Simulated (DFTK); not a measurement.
# ZrH2 under changes of volume

One of the cells (9.323 Å³/atom); the others are scaled copies at fixed shape and fractional positions:

```
Zr H
1.0
     0.00000    2.40923    2.40923
     2.40923    0.00000    2.40923
     2.40923    2.40923    0.00000
Zr H
1 2
Direct
  0.00000 0.00000 0.00000
  0.25000 0.25000 0.25000
  0.75000 0.75000 0.75000
```

The cell is a database's computed one.

| Item | Value |
| --- | --- |
| Program | DFTK 0.8.2 |
| Functional | PBE |
| Potentials or basis | dojo.nc.sr.pbe.v0_4_1.standard.upf (PBE) |
| Cutoff | 980 eV |
| k mesh | 10 × 10 × 10 |
| Occupations | fermi-dirac, width 0.05 eV |
| Spin | no spin polarisation |

| volume (Å³/atom) | energy over the lowest point (meV/atom) | pressure (GPa) |
| --- | --- | --- |
| 8.763 | 12.25 | 8.3 |
| 8.950 | ? | ? |
| 9.136 | 0.61 | 1.9 |
| 9.323 | 0.00 | -0.8 |
| 9.509 | 2.42 | -3.3 |
| 9.696 | 7.58 | -5.5 |
| 9.882 | 15.23 | -7.6 |

Task: What does the run at 8.950 Å³/atom give?

Result: Energy over the lowest point 4.58 meV/atom; pressure 4.9 GPa.

Worked out: A Birch-Murnaghan fit of order 3 (a polynomial in V^(-2/3)) to the other rows has its minimum at 9.27 Å³/atom with B0 = V·E''(V) = 133 GPa and B' = 3.9. It gives 4.57 meV/atom at 8.950 Å³/atom, against the run's 4.58, and -dE/dV = 4.9 GPa, against 4.9.

Energies are extrapolated to zero smearing.

Timing: 7 timed runs behind this (PBE single point; inputs of 3 atoms) took 30 to 31 s of wall time each (median 31 s), on one thread of AMD EPYC 9R14 (Zen 4). Launch command: `julia --threads=1 run.jl`. The hosts were shared with other jobs, which can slow a run.
